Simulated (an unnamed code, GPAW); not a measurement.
InP: GLLB-SC, run from Python

These are simulated results from GPAW 26.7.0, not measurements. The cell began as a database structure and was relaxed with r2SCAN in plane waves (unnamed code). All runs are without spin polarisation.

The symmetry is P6_3mc (No. 186, hexagonal); a = 4.170 Å, c = 6.845 Å in the conventional setting, 25.77 Å³ an atom. In is surrounded by 4 P at 2.56 Å; P is surrounded by 4 In at 2.56 Å.

GLLB-SC is a model potential. Its fundamental gap is the Kohn-Sham gap plus a derivative discontinuity, which the script evaluates at the band edges among the listed k points. Its total energy isn't variational and serves nothing here.

run.py reads:

```python
import json
from ase import Atoms
from gpaw import GPAW, PW, FermiDirac

atoms = Atoms(['In', 'In', 'P', 'P'],
              cell=[[4.170366, -0.0, 0.0], [-2.085183, 3.611643, -0.0], [0.0, -0.0, 6.844726]],
              scaled_positions=[[0.666667, 0.333333, 0.500243], [0.333333, 0.666667, 0.000243], [0.666667, 0.333333, 0.874758], [0.333333, 0.666667, 0.374758]],
              pbc=True)
calc = GPAW(mode=PW(400), xc='GLLBSC', kpts={'size': (6, 6, 4), 'gamma': True},
            occupations=FermiDirac(0.02), maxiter=100, legacy_gpaw=True, txt='gpaw.txt')
atoms.calc = calc
res = {'energy': atoms.get_potential_energy(force_consistent=True)}
res['electrons'] = calc.get_number_of_electrons()
res['k'] = calc.get_ibz_k_points().tolist()
res['levels'] = [calc.get_eigenvalues(kpt=i).tolist() for i in range(len(res['k']))]
points = [[0.0, 0.0, 0.0], [0.5, 0.0, 0.0], [0.333333, 0.333333, 0.0], [0.0, 0.0, 0.5], [0.5, 0.0, 0.5], [0.333333, 0.333333, 0.5]]
bands = calc.fixed_density(kpts=points, symmetry='off', nbands=round(res['electrons']) // 2 + 6, convergence={'bands': -2}, txt='bands.txt')
res['points'] = [bands.get_eigenvalues(kpt=i).tolist() for i in range(len(points))]
homo, lumo = bands.get_homo_lumo()
potential = calc.hamiltonian.xc.response.calculate_discontinuity_potential(homo, lumo)
res['discontinuity'] = bands.hamiltonian.xc.response.calculate_discontinuity(potential)
json.dump(res, open('results.json', 'w'))
print('free energy (eV):', round(res['energy'], 5))
```

Command: `python run.py`.

The log gpaw.txt, trimmed of paths, versions and times, then the last line on the terminal. An iter line gives the energy in eV and the logarithms of the changes of orbitals (plane waves alone) and density (c: converged):

```
___ ___ ___ _ _ _
 |   |   |_  | | | |

 | | | | | . | | | |

 |__ |  _|___|_____|  26.7.0
 |___|_|

Input parameters:
  kpts: {gamma: True,
         size: (6, 6, 4)}
  maxiter: 100
  mode: {ecut: 400.0,
         name: pw}
  occupations: {fixmagmom: False,
                name: fermi-dirac,
                width: 0.02}
  xc: GLLBSC

System changes: positions, numbers, cell, pbc, initial_charges, initial_magmoms

Initialize ...

species:
  In:
    name:    Indium
    Z:       49.0
    valence: 13
    core:    36
    charge:  0.0  # [|e|]
    compensation charges:
      type: gauss
      rc: 0.36  # [Å]
      lmax: 2
    cutoffs:
      filter: 2.09  # [Å]
      core: 2.48  # [Å]
    projectors
    | kind |    occ | energy [eV] | rcut [Å] |

    |------|--------|-------------|----------|

    |   5s |  2.000 |      -8.515 |    1.185 |

    |   5p |  1.000 |      -2.998 |    1.244 |

    |   4d | 10.000 |     -19.723 |    1.148 |

    |    s |        |      18.697 |    1.185 |

    |    p |        |      24.213 |    1.244 |

    |    d |        |       7.489 |    1.148 |

    Using partial waves for In as LCAO basis

  P:
    name:    Phosphorus
    Z:       15.0
    valence: 5
    core:    10
    charge:  0.0  # [|e|]
    compensation charges:
      type: gauss
      rc: 0.30  # [Å]
      lmax: 2
    cutoffs:
      filter: 1.69  # [Å]
      core: 1.81  # [Å]
    projectors
    | kind |    occ | energy [eV] | rcut [Å] |

    |------|--------|-------------|----------|

    |   3s |  2.000 |     -16.108 |    0.953 |

    |   3p |  3.000 |      -7.835 |    0.953 |

    |    s |        |      11.103 |    0.953 |

    |    p |        |      19.376 |    0.953 |

    |    d |        |       0.000 |    0.953 |

    Using partial waves for P as LCAO basis

Reference energy: -338377.512093  # eV

Spin-paired calculation

Convergence criteria:
 Maximum [total energy] change in last 3 cyles: 0.0005 eV / valence electron
 Maximum integral of absolute [dens]ity change: 0.0001 electrons / valence electron
 Maximum integral of absolute [eigenst]ate change: 4e-08 eV^2 / valence electron
 Maximum number of scf [iter]ations: 100
 (Square brackets indicate name in SCF output, whereas a 'c' in
 the SCF output indicates the quantity has converged.)

Symmetries present (total): 1

  ( 1  0  0)
  ( 0  1  0)
  ( 0  0  1)

144 k-points: 6 x 6 x 4 Monkhorst-Pack grid + [1/12,1/12,1/8]
76 k-points in the irreducible part of the Brillouin zone
       k-points in crystal coordinates                weights
   0:     0.00000000    0.00000000    0.00000000          1/144
   1:     0.00000000    0.00000000    0.25000000          2/144
   2:     0.00000000    0.00000000    0.50000000          1/144
   3:     0.00000000    0.16666667   -0.25000000          2/144
   4:     0.00000000    0.16666667    0.00000000          2/144
   5:     0.00000000    0.16666667    0.25000000          2/144
   6:     0.00000000    0.16666667    0.50000000          2/144
   7:     0.00000000    0.33333333   -0.25000000          2/144
   8:     0.00000000    0.33333333    0.00000000          2/144
   9:     0.00000000    0.33333333    0.25000000          2/144
          ...
  75:     0.50000000    0.50000000    0.50000000          1/144

Wave functions: Plane wave expansion
  Cutoff energy: 400.000 eV
  Number of coefficients (min, max): 1859, 1894
  Pulay-stress correction: 0.000000 eV/Ang^3 (de/decut=0.000000)
  Using FFTW library
  ScaLapack parameters: grid=1x1, blocksize=None
  Wavefunction extrapolation:
    Improved wavefunction reuse through dual PAW basis

Occupation numbers: Fermi-Dirac:
  width: 0.0200  # eV

Eigensolver
   Davidson(niter=2)

Densities:
  Coarse grid: 20*20*32 grid
  Fine grid: 40*40*64 grid
  Total Charge: 0.000000

Density mixing:
  Method: separate
  Backend: msr1
  Linear mixing parameter: 0.05
  old densities: 10
  Width of damping distribution: 1.1
  Damping of long wavelength oscillations: 20

Hamiltonian:
  XC and Coulomb potentials evaluated on a 40*40*64 grid
  Using the GLLBSC Exchange-Correlation functional
  External potential:
    NoExternalPotential

XC parameters: GLLBSC functional being used consists of
  -----------------------------------------------------------------------
  | Weight | Module     | Description                                   |

  -----------------------------------------------------------------------
  |  1.000 | SCREENING  | GGA_X_PBE_SOL with 2 nearest neighbor stencil |

  |  1.000 | RESPONSE   | eps=0.0500 eV                                 |

  |  1.000 | XC         | GGA_C_PBE_SOL with 2 nearest neighbor stencil |

  -----------------------------------------------------------------------

Total number of cores used: 1

Number of atoms: 4
Number of atomic orbitals: 26
Number of bands in calculation: 26
Number of valence electrons: 36
Bands to converge: occupied

... initialized

Initializing position-dependent things.

Density initialized from atomic densities
Creating initial wave functions:
  26 bands from LCAO basis set
Positions:
   0 In     2.085185    1.203880    3.424026    ( 0.0000,  0.0000,  0.0000)
   1 In    -0.000002    2.407763    0.001663    ( 0.0000,  0.0000,  0.0000)
   2 P      2.085185    1.203880    5.987479    ( 0.0000,  0.0000,  0.0000)
   3 P     -0.000002    2.407763    2.565116    ( 0.0000,  0.0000,  0.0000)

Unit cell:
           periodic     x           y           z      points  spacing
  1. axis:    yes    4.170366   -0.000000    0.000000    20     0.1806
  2. axis:    yes   -2.085183    3.611643   -0.000000    20     0.1806
  3. axis:    yes    0.000000   -0.000000    6.844726    32     0.2139

  Lengths:   4.170366   4.170366   6.844726
  Angles:   90.000000  90.000000 119.999999

Effective grid spacing dv^(1/3) = 0.2005

iter:   1   -21.361355
iter:   2   -20.127364   -1.34  -1.00
iter:   3   -19.016013   -1.86  -1.05
iter:   4   -18.562026   -1.83  -1.34
iter:   5   -18.530229   -2.15  -1.56
iter:   6   -18.344821   -2.71  -1.76
iter:   7   -18.316973   -3.74  -2.13
iter:   8   -18.319581   -3.70  -2.18
iter:   9   -18.312798c  -4.45  -2.58
iter:  10   -18.310270c  -5.11  -3.03
iter:  11   -18.307564c  -6.41  -3.83
iter:  12   -18.307823c  -6.44  -3.89
iter:  13   -18.307933c  -7.94c -5.05c

Converged after 13 iterations.

Energy contributions relative to reference atoms: (reference = -338377.512093)

Kinetic:        +59.655865
Potential:      -54.348609
External:        +0.000000
XC:             -24.368972
Entropy (-ST):   -0.000000
Local:           +0.753783
SIC:             +0.000000
--------------------------
Free energy:    -18.307933
Extrapolated:   -18.307933

GLLBSC response reference energy: 3.96864 eV (from HOMO)

Showing only first 2 kpts
 Kpt  Band  Eigenvalues  Occupancy
  0    16      3.96877    2.00000
  0    17      3.96879    2.00000
  0    18      4.99075    0.00000
  0    19      5.43054    0.00000

  1    16      3.80001    2.00000
  1    17      3.80002    2.00000
  1    18      5.59098    0.00000
  1    19      5.98892    0.00000

Fermi level: 4.42797

Gap: 1.022 eV
Transition (v -> c):
  (s=0, k=0, n=17, [0.00, 0.00, 0.00]) -> (s=0, k=0, n=18, [0.00, 0.00, 0.00])
No difference between direct/indirect transitions

free energy (eV): -18.30793
```

The gap in the log is over the mesh alone; results.json adds the listed points. GLLB-SC gives a gap of 1.44 eV (1.022 eV Kohn-Sham over the listed points plus 0.418 eV discontinuity). On the same cell, plane-wave PBE (unnamed code, 12×12×4 k points and the special points) gives a gap of 0.65 eV and r2SCAN a gap of 1.10 eV; on shared hosts these took about 13 and 30 core-seconds on the 4-atom cell. Semilocal gaps usually lie below measured ones.

Spin-orbit coupling is left out, which matters wherever the heavy atoms make up the band edges.
